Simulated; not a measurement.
The cell is the one relaxed in the Materials Project (mp-10260), not relaxed further here; entries there can be hypothetical.

An input for Ni$_{3}$Sb and the output that it gave: DFT, PBE, PAW with the program's default frozen-core files, scalar-relativistic.

Command: `dft run input.yaml --threads 1 --pin off --max-ram 3072MiB --backend cpu --events-out ev --progress --plain --runs-dir out` The run took about 51 s on 1 thread of a shared machine.

```yaml
crystal:
  lattice:
    - [0.0, 2.9320533144, 2.9320533144]
    - [2.9320533144, 0.0, 2.9320533144]
    - [2.9320533144, 2.9320533144, 0.0]
  atoms:
    - { symbol: Ni, position: [0.5, 0.5, 0.5] }
    - { symbol: Ni, position: [0.25, 0.25, 0.25] }
    - { symbol: Ni, position: [0.75, 0.75, 0.75] }
    - { symbol: Sb, position: [0.0, 0.0, 0.0] }
kpoints:
  mp_grid: { grid: [11, 11, 11] }
  band_path:
    path:
      - [0.0, 0.0, 0.0]
      - [0.5, 0.0, 0.5]
      - [0.625, 0.25, 0.625]
      - [0.375, 0.375, 0.75]
      - [0.0, 0.0, 0.0]
      - [0.5, 0.5, 0.5]
      - [0.5, 0.25, 0.75]
      - [0.5, 0.0, 0.5]
    npoints: 8
scf:
  occupations: { method: fermi_dirac, width: 0.05 }
hamiltonian:
  xc: pbe
  pseudopotentials: { kind: paw }
output:
  forces: true
  stress: true
  eigenvalues: true
  efg: { contact_densities: true }
  populations: true
  bader: true
  dos: { projected: true, de: 0.2, e_range: [-14, 8] }
  write_density: true
  write_potential: true
  elf: true
  volumetric_format: npy
```

Output:

```
Sb: output.efg is read without spin–orbit coupling, which moves field gradients at and beside such atoms by some per cent and up to a factor of two; PAW files take it under magnetization.noncollinear and magnetization.spin_orbit
Engine: dft
Pseudopotentials: kind: paw
Pseudopotential: Ni, paw, valence charge 18, recommended cutoff 420 eV (normal)
Pseudopotential: Sb, paw, valence charge 15, recommended cutoff 420 eV (normal)
Functional definition: PBE
  parameter kappa = 0.804
  parameter beta = 0.06672455060314922
  exchange = pbe_x(kappa = kappa, mu = beta*pi^2/3)
  correlation = pbe_c(beta = beta)
Crystal: 4 atoms, lattice volume = 50.413 Å³
Basis set: ecut = 420 eV, 965 PW (Γ), exchange–correlation on 60×60×60 points (8 copies of the dense FFT grid, shifted against one another)
Bands: 42, of which v1, the nominal top of the filled ones, is band 35 counted from 1 (34 counted from 0)
Symmetry: 48 space group operations
Space group: Fm-3m (ITA 225), of the structure as read, at distance tolerance 3.7e-5 Å
k-points: 56 of 1331
Non-local potential: Ni, projectors of the file, l = 0: 3, l = 1: 2, l = 2: 3, l = 3: 1
Non-local potential: Sb, projectors of the file, l = 0: 2, l = 1: 2, l = 2: 2, l = 3: 2
PAW form: soft (Blöchl's): semilocal exchange-correlation on the pseudo side does not see the compensation charge
PAW one-centre angular grid: Ni, 590 points (default); XC on 64 Gauss nodes
PAW one-centre angular grid: Sb, 590 points (default); XC on 64 Gauss nodes
Initial density: superposition of atomic densities (neutral atoms: chi_scale 0, normalization atom), corrected by the library's trained network
Initial wavefunctions: pseudopotential atomic-orbital guess
Functional: x = pbe(κ = 0.804, μ = 0.2195149727645171), c = pbe(β = 0.06672455060314922)
SCF iter   1: F=—  HF=-24003.980332 eV  |F-HF|=—  |Δ(HF+E_count)|=         —  Δρ=3.23e-3  dr2=3.94e-3  ethr=1.77e-3  ⟨swp⟩=6.2  Hψ=8923  notcnv=0  defer=14
preconditioner: auto → Kerker (q_TF=auto, 2.875 Å⁻¹)  [metal: Δε(μ)=0.046 eV  Ē_g=14.043 eV  σ=0.050 eV  W_gap=0.22  n_scr=14 (ndim 8)  ℏωp=35.1 eV  f_vac=0.000  D(μ)=2.58/eV (n_scr^D=26)]
SCF iter   2: F=—  HF=-24003.979823 eV  |F-HF|=—  |Δ(HF+E_count)|=   5.09e-4  Δρ=1.49e-3  dr2=8.48e-4  ethr=5.71e-6  ⟨swp⟩=2.0  Hψ=4024  notcnv=0  defer=46
SCF iter   3: F=—  HF=-24003.979908 eV  |F-HF|=—  |Δ(HF+E_count)|=   8.51e-5  Δρ=3.19e-4  dr2=3.22e-5  ethr=1.23e-6  ⟨swp⟩=1.1  Hψ=2299  notcnv=0  defer=46
SCF iter   4: F=—  HF=-24003.979900 eV  |F-HF|=—  |Δ(HF+E_count)|=   7.86e-6  Δρ=1.02e-4  dr2=3.10e-6  ethr=4.66e-8  ⟨swp⟩=2.0  Hψ=3083  notcnv=0  defer=46
SCF iter   5: F=—  HF=-24003.979901 eV  |F-HF|=—  |Δ(HF+E_count)|=   6.32e-7  Δρ=2.76e-5  dr2=3.13e-7  ethr=4.49e-9  ⟨swp⟩=2.9  Hψ=4211  notcnv=0  defer=46
SCF iter   6: F=-24003.979901 eV  HF=-24003.979901 eV  |F-HF|=4.51e-8  |Δ(HF+E_count)|=   3.20e-8  Δρ=1.24e-5  dr2=7.42e-8  ethr=1.45e-10  ⟨swp⟩=11.7  Hψ=16996  notcnv=0
SCF 1 converged in 6 iterations: F = -24003.979901 eV  dr2 = 7.42e-8
  greatest PAW one-centre occupation: 1.001 electrons in one spin orbital (limit 2), on the Ni atom at site 2 (counted from 0), in its partial waves of l = 1
NSCF: frozen V_eff on 57 k-points
SCF converged after 6 iterations
Free energy (F): -24003.979901 eV
Harris-Foulkes:  -24003.979901 eV  (|F-HF|=4.51e-8)
Internal energy: -24003.958853 eV  (E = F + TS)
E sigma→0 (E₀):  -24003.969377 eV
Entropy (-TS):   -0.021048 eV (-5.262 meV/atom)
Fermi energy:    18.755906 eV
--- Per-component energies (eV) ---
  E_band       = -863.055819
  E_kinetic    = 1068.156830
  E_local      = -11946.113728  (includes V_loc(G=0)·N_el)
  E_nonlocal   = 2292.315761
  E_hartree    = 5130.214747
  E_xc         = -394.393913
  E_vxc        = -426.704248  (∫ρ·V_xc dr)
  E_paw        = -9487.101171  (= ΣΔE_a)
  E_vpaw       = -2111.154239  (= ΣTr[D̂ρ^β])
  E_aug_tail   = 0.001512  (compensation charges beyond the density's cutoff)
  E_ewald      = -10667.038892
  E_smearing   = -0.021048  (= −TS)
  E_closure    = -0.000000  (closes the sum)
  Σ components = -24003.979901   (vs F -24003.979901, Δ=0.00e0)
--- Forces (eV/Å), atoms counted from 1 ---
  atom   1  Ni     0.00000000    -0.00000000     0.00000000
  atom   2  Ni     0.00000000     0.00000000     0.00000000
  atom   3  Ni    -0.00000000     0.00000000     0.00000000
  atom   4  Sb    -0.00000000     0.00000000    -0.00000000
  max |Σ_I F_I| component: 2.78e-17 eV/Å
--- Stress (GPa, compression-positive) ---
        6.657998      -0.000000       0.000000
       -0.000000       6.657998      -0.000000
       -0.000000      -0.000000       6.657998
  P = ⅓ Tr σ = 6.6580 GPa (66.580 kbar)
--- PAW observables at the nuclei: V_zz in 10²¹ V/m², potentials from the cell's mean, atoms counted from 1 ---
  atom   1  Ni V_zz =    +0.000000   η = 0.0000   by run symmetry: forbidden
            electrostatic potential = -3578.494272 V   contact ρ = 130395.713169 e/Å³
  atom   2  Ni V_zz =    +0.000000   η = 0.0000   by run symmetry: forbidden
            electrostatic potential = -3578.142174 V   contact ρ = 130397.252033 e/Å³
  atom   3  Ni V_zz =    +0.000000   η = 0.0000   by run symmetry: forbidden
            electrostatic potential = -3578.142174 V   contact ρ = 130397.252033 e/Å³
  atom   4  Sb V_zz =    +0.000000   η = 0.0000   by run symmetry: forbidden
            electrostatic potential = -8417.389704 V   contact ρ = 1350013.942046 e/Å³
--- Band table (eV; the first three rows and the last of 56) ---
  k-point 0: bands = ["-84.3523", "-84.3487", "-83.9504", "-44.7876", "-44.7876", "-44.7876", "-44.7753", "-44.7753", "-44.7753", "-44.3729", "-44.3729", "-44.3729", "-10.8002", "-10.8002", "-10.8002", "-10.7628", "-10.7628", "5.6871", "14.3001", "14.3001", "14.3001", "15.2748", "15.2748", "16.3871", "16.3871", "16.3871", "17.5635", "17.5635", "17.5635", "17.8703", "17.8703", "18.0253", "18.0253", "20.1690", "21.3576", "21.3576", "21.3576", "23.2531", "23.2531", "23.2531", "25.0628", "25.2526"]
  k-point 1: bands = ["-84.3522", "-84.3487", "-83.9504", "-44.7878", "-44.7874", "-44.7874", "-44.7755", "-44.7755", "-44.7750", "-44.3730", "-44.3728", "-44.3728", "-10.8002", "-10.7998", "-10.7998", "-10.7626", "-10.7626", "5.7856", "14.0917", "14.2849", "14.2849", "15.3367", "15.3367", "16.3485", "16.3672", "16.3672", "17.4041", "17.4826", "17.4826", "17.9030", "17.9030", "18.0133", "18.0133", "19.9886", "21.2772", "21.2772", "21.3930", "23.0193", "23.3082", "23.3082", "25.1601", "25.2462"]
  k-point 2: bands = ["-84.3519", "-84.3489", "-83.9505", "-44.7880", "-44.7869", "-44.7869", "-44.7763", "-44.7763", "-44.7747", "-44.3733", "-44.3726", "-44.3726", "-10.8004", "-10.7989", "-10.7989", "-10.7621", "-10.7621", "6.0732", "13.4967", "14.2531", "14.2531", "15.4972", "15.4972", "16.1924", "16.3176", "16.3176", "17.1196", "17.3105", "17.3105", "17.9304", "17.9304", "17.9942", "17.9942", "19.6455", "21.0566", "21.1237", "21.1237", "23.2007", "23.2007", "23.4319", "25.2365", "25.5669"]
  k-point 55: bands = ["-84.3503", "-84.3502", "-83.9508", "-44.7955", "-44.7898", "-44.7844", "-44.7810", "-44.7704", "-44.7698", "-44.3738", "-44.3730", "-44.3706", "-10.8003", "-10.7981", "-10.7916", "-10.7636", "-10.7583", "8.1453", "12.3009", "12.4759", "13.6525", "15.2199", "15.9953", "16.0116", "16.2998", "16.5445", "16.5735", "16.7722", "17.0982", "17.7311", "17.7814", "17.9057", "17.9186", "18.0752", "18.1312", "18.2949", "22.8027", "24.2187", "24.6062", "25.1402", "29.2122", "29.4217"]
--- Löwdin populations: 4 sites ---
  site symbol       q [e]
     0     Ni     17.7486
     1     Ni     17.6942
     2     Ni     17.6942
     3     Sb     15.1653
  spilling = 0.010111 (of n_electrons = 69.000000)
--- Bader charges: 4 sites ---
  site symbol  charge [e]  shift [e]
     0     Ni     -0.0298     0.0004
     1     Ni     -0.1451     0.0033
     2     Ni     -0.1451     0.0033
     3     Sb      0.3200     0.0069
  estimated error of the sums over rays = 6.1e-4 e
```

Spin polarisation is left out, and whether a magnetic state lies lower isn't shown here.
